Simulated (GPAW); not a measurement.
# WO3 (P4/nmm) in GPAW: notebook

One crystal, WO3, is run at these levels: LDA, PBE, PBEsol; tasks: band structure.

Everything below comes from runs of GPAW 26.7.0. Logs are shortened: lines on timing, memory, paths and dates and some standing lists are left out, and cuts for length are marked. The log counts tension as positive stress, the text compression.

## 1. The crystal as given

It takes space group P4/nmm (No. 129, tetragonal). The conventional cell has a = 5.303 Å, b = 5.303 Å, c = 3.935 Å, α = 90.00°, β = 90.00°, γ = 90.00°. Around W (site symmetry 4mm) lie 5 O at 1.73 to 1.89 Å. O (site symmetry 4mm) has 1 W at 1.73 Å as nearest neighbours. Around O (site symmetry 2/m) lie 2 W at 1.89 Å.

## 2. Band structure, LDA

Input file run.py:

```python
from ase import Atoms
from ase.dft.bandgap import bandgap
from ase.io import write
from ase.units import GPa
from gpaw import GPAW, PW

atoms = Atoms(['W', 'W', 'O', 'O', 'O', 'O', 'O', 'O'],
              cell=[[5.3031, 0.0, 0.0],
                    [0.0, 5.3031, 0.0],
                    [0.0, 0.0, 3.9348]],
              scaled_positions=[[0.0, 0.5, 0.0664],
                                [0.5, 0.0, 0.9336],
                                [0.0, 0.5, 0.506],
                                [0.5, 0.0, 0.494],
                                [0.25, 0.25, 0.0],
                                [0.75, 0.25, 0.0],
                                [0.75, 0.75, 0.0],
                                [0.25, 0.75, 0.0]],
              pbc=True)

calc = GPAW(mode=PW(800),
            xc='LDA',
            kpts={'size': (4, 4, 5), 'gamma': True},
            occupations={'name': 'fermi-dirac', 'width': 0.05},
            nbands=55,
            convergence={'density': 1e-05, 'energy': 1e-05},
            maxiter=150,
            txt='gpaw.txt')
atoms.calc = calc
energy = atoms.get_potential_energy()
forces = atoms.get_forces()
stress = atoms.get_stress()
calc.write('gs.gpw')
write('result.traj', atoms)
print(f'Energy: {energy:.6f} eV')
print('Forces (eV/A):')
print(forces.round(4))
print('Stress (GPa):', (stress / GPa).round(3))
print('Fermi level:', round(calc.get_fermi_level(), 4), 'eV')
print(f'Gap: {bandgap(calc)[0]:.4f} eV, direct: {bandgap(calc, direct=True)[0]:.4f} eV')

path = atoms.cell.bandpath('GXMGZRAZ,XR,MA', npoints=80, eps=1e-4)
bs_calc = calc.fixed_density(kpts=path, symmetry='off', nbands=81,
                             convergence={'bands': 'CBM+6.0', 'eigenstates': 1e-6}, txt='bands.txt')
bs = bs_calc.band_structure()
bs.write('bs.json')
print(f'Gap on the path: {bandgap(bs_calc)[0]:.4f} eV')
```

Potentials or basis: the program's PAW data sets (release 1.2.1) made for this functional, pw.

On the command line:

```
$ OMP_NUM_THREADS=1 python run.py
```

gpaw.txt:

```text
__  _  _
 | _ |_)|_||  |
 |__||  | ||/\| - 26.7.0

Input parameters:
  mode=PW(ecut=800.0),
  convergence={'density': 1e-05, 'energy': 1e-05},
  kpts=MonkhorstPack(size=(4, 4, 5), gamma=True),
  maxiter=150,
  nbands=55,
  occupations=Occupations(name='fermi-dirac', width=0.05),
  xc=XC(name='LDA')

Diagonalizing LCAO Hamiltonian
Converting LCAO to pw mode
    .------------.
   /|            |
  / |            |
 *  |   W        |
 | O|            |
 |  .------------.
 | W  O O    O  /
 |/  O     O   /
 *------------*

Atoms  # Å, Bohr magnetons
|   | symbol |        x |        y |        z |    initial magnetic moments |
|---|--------|----------|----------|----------|-----------------------------|
| 0 |      W | 0.000000 | 2.651550 | 0.261271 | ( 0.0000,  0.0000,  0.0000) |
| 1 |      W | 2.651550 | 0.000000 | 3.673529 | ( 0.0000,  0.0000,  0.0000) |
| 2 |      O | 0.000000 | 2.651550 | 1.991009 | ( 0.0000,  0.0000,  0.0000) |
| 3 |      O | 2.651550 | 0.000000 | 1.943791 | ( 0.0000,  0.0000,  0.0000) |
| 4 |      O | 1.325775 | 1.325775 | 0.000000 | ( 0.0000,  0.0000,  0.0000) |
| 5 |      O | 3.977325 | 1.325775 | 0.000000 | ( 0.0000,  0.0000,  0.0000) |
| 6 |      O | 3.977325 | 3.977325 | 0.000000 | ( 0.0000,  0.0000,  0.0000) |
| 7 |      O | 1.325775 | 3.977325 | 0.000000 | ( 0.0000,  0.0000,  0.0000) |

Unit cell  # Å
| periodic |        x |        y |        z |  lengths |    angles |
|----------|----------|----------|----------|----------|-----------|
|      yes | 5.303100 | 0.000000 | 0.000000 | 5.303100 | 90.000000 |
|      yes | 0.000000 | 5.303100 | 0.000000 | 5.303100 | 90.000000 |
|      yes | 0.000000 | 0.000000 | 3.934800 | 3.934800 | 90.000000 |

Number of symmetries: 8
Symmetry operations  # r_c * U_cc + t_c -> r_c
|   | kind |            matrix            |
|---|------|------------------------------|
| 0 |  E   |  1, 0, 0,  0, 1, 0,  0, 0, 1 |
| 1 |  σ   |  1, 0, 0,  0,-1, 0,  0, 0, 1 |
| 2 |  C2  |  0, 1, 0,  1, 0, 0,  0, 0,-1 |
| 3 |  S4  |  0, 1, 0, -1, 0, 0,  0, 0,-1 |
| 4 |  S4  |  0,-1, 0,  1, 0, 0,  0, 0,-1 |
| 5 |  C2  |  0,-1, 0, -1, 0, 0,  0, 0,-1 |
| 6 |  σ   | -1, 0, 0,  0, 1, 0,  0, 0, 1 |
| 7 |  C2  | -1, 0, 0,  0,-1, 0,  0, 0, 1 |

BZ-sampling:
  Number of BZ points: 80
  Number of IBZ points: 18

  Monkhorst-Pack size: [4, 4, 5]
  Monkhorst-Pack shift: [0.125, 0.125, 0.0]

K-points  # in reciprocal-cell coordinates
|     |                                coordinates |     weight |
|-----|--------------------------------------------|------------|
|   0 | (  0.00000000,   0.00000000,   0.00000000) | 0.01250000 |
|   1 | (  0.00000000,   0.00000000,   0.20000000) | 0.02500000 |
|   2 | (  0.00000000,   0.00000000,   0.40000000) | 0.02500000 |
|   3 | (  0.25000000,   0.00000000,   0.00000000) | 0.05000000 |
|   4 | (  0.25000000,   0.00000000,   0.20000000) | 0.10000000 |
|   5 | (  0.25000000,   0.00000000,   0.40000000) | 0.10000000 |
|   6 | (  0.25000000,   0.25000000,   0.00000000) | 0.05000000 |
|   7 | (  0.25000000,   0.25000000,   0.20000000) | 0.10000000 |
|   8 | (  0.25000000,   0.25000000,   0.40000000) | 0.10000000 |
|   9 | (  0.50000000,   0.00000000,   0.00000000) | 0.02500000 |
| ... |                                            |            |
|  17 | (  0.50000000,   0.50000000,   0.40000000) | 0.02500000 |

Plane wave coefficients: 5716
Cutoff: 800.0 eV

Spin-components: 1 (collinear spins)
Bands:           55
Projectors:      42
Spin-degeneracy: 2
Datatype:        complex128

Parallelization:
  kpt:    1
  domain: 1
  band:   1

Density:
  Valence electrons: 64.0
  Components: 1
  Grid points: [35 35 27]
  Charge: 0.0  # |e|

Potential:
  Grid points: [35 35 27]

species:
  W:
    name:    Tungsten
    Z:       74.0
    valence: 14
    core:    60
    charge:  0.0  # [|e|]
    compensation charges:
      type: gauss
      rc: 0.40  # [Å]
      lmax: 2
    cutoffs:
      filter: 2.36  # [Å]
      core: 3.02  # [Å]
    projectors
    | kind |    occ | energy [eV] | rcut [Å] |
    |------|--------|-------------|----------|
    |   5s |  2.000 |     -79.053 |    1.344 |
    |   6s |  2.000 |      -5.886 |    1.344 |
    |   5p |  6.000 |     -43.417 |    1.355 |
    |   6p |  0.000 |      -1.469 |    1.355 |
    |   5d |  4.000 |      -4.693 |    1.228 |
    |    d |        |      22.518 |    1.228 |

    Using partial waves for W as LCAO basis

  O:
    name:    Oxygen
    Z:       8.0
    valence: 6
    core:    2
    charge:  0.0  # [|e|]
    compensation charges:
      type: gauss
      rc: 0.21  # [Å]
      lmax: 2
    cutoffs:
      filter: 1.17  # [Å]
      core: 0.83  # [Å]
    projectors
    | kind |    occ | energy [eV] | rcut [Å] |
    |------|--------|-------------|----------|
    |   2s |  2.000 |     -23.752 |    0.688 |
    |   2p |  4.000 |      -9.195 |    0.598 |
    |    s |        |       3.459 |    0.688 |
    |    p |        |      18.016 |    0.598 |
    |    d |        |       0.000 |    0.619 |

    Using partial waves for O as LCAO basis

Reference energy: -889199.660838  # eV

eigensolver:
  PPCG
  Converge bands: occupied
  niter=2

density mixing:
  MSR1-Mixer
  Pratt-step length: 0.05
  Maximum mixing coefficient: 0.75
  Old densities: 10
  SVD Regularization: 0.005
  Good broyden scale: 1.0
  Trust region scale: 1.0
  Backstep threshold: 4.0
  History deletion threshold: 6.0
  Fourier metric: weight=20.0, sigma=0.015

occupation numbers:
  Fermi-Dirac:
    width: 0.0500  # eV

poisson solver:
  ecut: 6400.0  # eV

xc functional:
  name: None

convergence criteria:
[... 6 lines left out ...]
|iter     | |      energy | eigst |  dens |
|---------|-|-------------|-------|-------|
|iter:   1| |  -91.548706 | +0.31 |       |
|iter:   2| |  -87.794842 | -1.40 | -0.77 |
|iter:   3| |  -79.477496 | -0.66 | -0.84 |
|iter:   4| |  -79.321548 | -2.37 | -1.52 |
|iter:   5| |  -79.280392 | -2.80 | -1.74 |
|iter:   6| |  -79.269062 | -3.72 | -2.32 |
|iter:   7| |  -79.269006 | -4.85 | -3.09 |
|iter:   8| |  -79.268918c| -5.54 | -3.31 |
|iter:   9| |  -79.268913c| -7.06 | -3.82 |
|iter:  10| |  -79.268912c| -7.87c| -4.36 |
|iter:  11| |  -79.268912c| -8.48c| -5.19c|

Converged in 11 steps
Energy contributions relative to reference atoms: (reference = -889199.660838)

Energy contributions:
  Kinetic:          57.742472
  Coulomb:         -73.548240
  Zero:              1.213378
  External:          0.000000
  Xc:              -64.676265
  Entropy:          -0.000515
  Spinorbit:         0.000000
  ----------------------------
  Free energy:     -79.269169
  Extrapolated:    -79.268912

dipole moment: (-34.888213, -34.888213, -43.995317)  # |e|*Ang

Fermi level: 3.144
Eigenvalues  # (at kpt = [0.000, 0.000, 0.000])
| band index |      eig [eV] | occ [0-2] |
|------------|---------------|-----------|
|          0 |       -71.646 |     2.000 |
|        ... |               |           |
|         24 |         0.209 |     2.000 |
|         25 |         1.205 |     2.000 |
|         26 |         1.205 |     2.000 |
|         27 |         1.282 |     2.000 |
|         28 |         1.636 |     2.000 |
|         29 |         1.711 |     2.000 |
[... 8 lines left out ...]
|         38 |         8.290 |     0.000 |
|         39 |         8.483 |     0.000 |
|        ... |               |           |
|         54 |        20.700 |     0.000 |

Gap: 0.489 eV
Transition (v -> c):
  (s=0, k=2, n=31, [0.00, 0.00, 0.40]) -> (s=0, k=0, n=32, [0.00, 0.00, 0.00])
Direct/indirect transitions are different
Direct gap: 0.496 eV
Transition at: (s=0, k=0, n=31, [0.00, 0.00, 0.00])

Forces  # eV/Ang
|        x |        y |        z |
|----------|----------|----------|
|  0.00000 |  0.00000 | -0.05981 |  # W    0
|  0.00000 |  0.00000 |  0.05981 |  # W    1
|  0.00000 |  0.00000 |  0.01075 |  # O    2
|  0.00000 |  0.00000 | -0.01075 |  # O    3
| -0.00021 | -0.00021 | -0.00000 |  # O    4
|  0.00021 | -0.00021 |  0.00000 |  # O    5
|  0.00021 |  0.00021 |  0.00000 |  # O    6
| -0.00021 |  0.00021 | -0.00000 |  # O    7

Stress tensor  # eV/Ang^3
|        x |        y |        z |
|----------|----------|----------|
| 0.035959 | 0.000000 | 0.000000 |
| 0.000000 | 0.035959 | 0.000000 |
| 0.000000 | 0.000000 | 0.022780 |

# Writing to gs.gpw (mode='')
```

Wall time 6.3 min (1 thread of Arm Neoverse V2, shared host); peak memory 1.1 GiB.

What came out:

* Free energy: -79.2692 eV
* Pressure: -5.1 GPa
* Largest force: 0.060 eV/Å
* Band gap on the k mesh: 0.49 eV, indirect (least direct gap 0.50 eV)
* Band gap along the path: 0.49 eV, indirect (least direct gap 0.50 eV)

Forces on the atoms (eV/Å):
```
W    0.000  0.000 -0.060
W    0.000  0.000  0.060
O    0.000  0.000  0.011
O    0.000  0.000 -0.011
O    0.000  0.000  0.000
O    0.000  0.000  0.000
O    0.000  0.000  0.000
O    0.000  0.000  0.000
```

Stress tensor (GPa, compression positive):
```
-5.76  0.00  0.00
 0.00 -5.76  0.00
 0.00  0.00 -3.65
```

Levels at the corners of the path, in eV from the valence-band top:
| point | band 29 | band 30 | band 31 | band 32 | band 33 | band 34 | band 35 | band 36 |
| --- | --- | --- | --- | --- | --- | --- | --- | --- |
| Γ | -1.26 | -1.19 | -1.19 | -0.01 | 0.49 | 1.51 | 1.51 | 4.95 |
| X | -2.04 | -2.04 | -0.83 | -0.83 | 3.10 | 3.10 | 3.45 | 3.45 |
| M | -1.68 | -1.68 | -1.50 | -1.50 | 1.66 | 1.66 | 4.04 | 4.04 |
| Γ | -1.26 | -1.19 | -1.19 | -0.01 | 0.49 | 1.51 | 1.51 | 4.95 |
| Z | -1.20 | -0.37 | -0.37 | 0.00 | 0.50 | 3.85 | 3.85 | 5.38 |
| R | -0.90 | -0.90 | -0.68 | -0.68 | 3.36 | 3.36 | 4.51 | 4.51 |
| A | -1.89 | -1.89 | -0.40 | -0.40 | 3.88 | 3.88 | 4.03 | 4.03 |
| Z | -1.20 | -0.37 | -0.37 | 0.00 | 0.50 | 3.85 | 3.85 | 5.38 |
| X | -2.04 | -2.04 | -0.83 | -0.83 | 3.10 | 3.10 | 3.45 | 3.45 |
| R | -0.90 | -0.90 | -0.68 | -0.68 | 3.36 | 3.36 | 4.51 | 4.51 |
| M | -1.68 | -1.68 | -1.50 | -1.50 | 1.66 | 1.66 | 4.04 | 4.04 |
| A | -1.89 | -1.89 | -0.40 | -0.40 | 3.88 | 3.88 | 4.03 | 4.03 |

Caveat: spin-orbit coupling is left out, which moves the levels of the heavy elements; the cell was measured hot, at 1200 K.

## 3. Band structure, PBE

Edit run.py of step 2 so:

```diff
@@ -21,3 +21,3 @@
 calc = GPAW(mode=PW(800),
-            xc='LDA',
+            xc='PBE',
             kpts={'size': (4, 4, 5), 'gamma': True},
```

Potentials or basis: GPAW PAW data sets (gpaw-data 1.2.1), pw.

On the command line:

```
$ OMP_NUM_THREADS=1 python run.py
```

Wall time 6.4 min (1 thread of Arm Neoverse V2, shared host); peak memory 1.1 GiB.

The run converged. Its results:

```
Free energy             : -71.6604 eV
Pressure                : 7.3 GPa
Largest force           : 0.907 eV/Å
Band gap on the k mesh  : 0.61 eV, indirect (least direct gap 0.61 eV)
Band gap along the path : 0.60 eV, indirect (least direct gap 0.61 eV)
```

Forces in eV/Å, atoms in the order of the input:
```
W    0.000  0.000 -0.580
W    0.000  0.000  0.580
O    0.000  0.000  0.907
O    0.000  0.000 -0.907
O    0.000  0.000  0.000
O    0.000  0.000  0.000
O    0.000  0.000  0.000
O    0.000  0.000  0.000
```

Stress tensor (GPa, compression positive):
```
6.49 0.00 0.00
0.00 6.49 0.00
0.00 0.00 9.02
```

Levels at the corners of the path, in eV from the valence-band top:
| point | band 30 | band 31 | band 32 | band 33 | band 34 | band 35 |
| --- | --- | --- | --- | --- | --- | --- |
| Γ | -1.16 | -1.16 | -0.01 | 0.60 | 1.61 | 1.61 |
| X | -2.01 | -0.81 | -0.81 | 3.18 | 3.18 | 3.50 |
| M | -1.65 | -1.48 | -1.48 | 1.75 | 1.75 | 4.09 |
| Γ | -1.16 | -1.16 | -0.01 | 0.60 | 1.61 | 1.61 |
| Z | -0.37 | -0.37 | 0.00 | 0.62 | 3.90 | 3.90 |
| R | -0.89 | -0.67 | -0.67 | 3.44 | 3.44 | 4.56 |
| A | -1.86 | -0.40 | -0.40 | 3.93 | 3.93 | 4.09 |
| Z | -0.37 | -0.37 | 0.00 | 0.62 | 3.90 | 3.90 |
| X | -2.01 | -0.81 | -0.81 | 3.18 | 3.18 | 3.50 |
| R | -0.89 | -0.67 | -0.67 | 3.44 | 3.44 | 4.56 |
| M | -1.65 | -1.48 | -1.48 | 1.75 | 1.75 | 4.09 |
| A | -1.86 | -0.40 | -0.40 | 3.93 | 3.93 | 4.09 |

Caveat: spin-orbit coupling is left out, which moves the levels of the heavy elements; the cell was measured hot, at 1200 K.

[end of part 1 of 2]
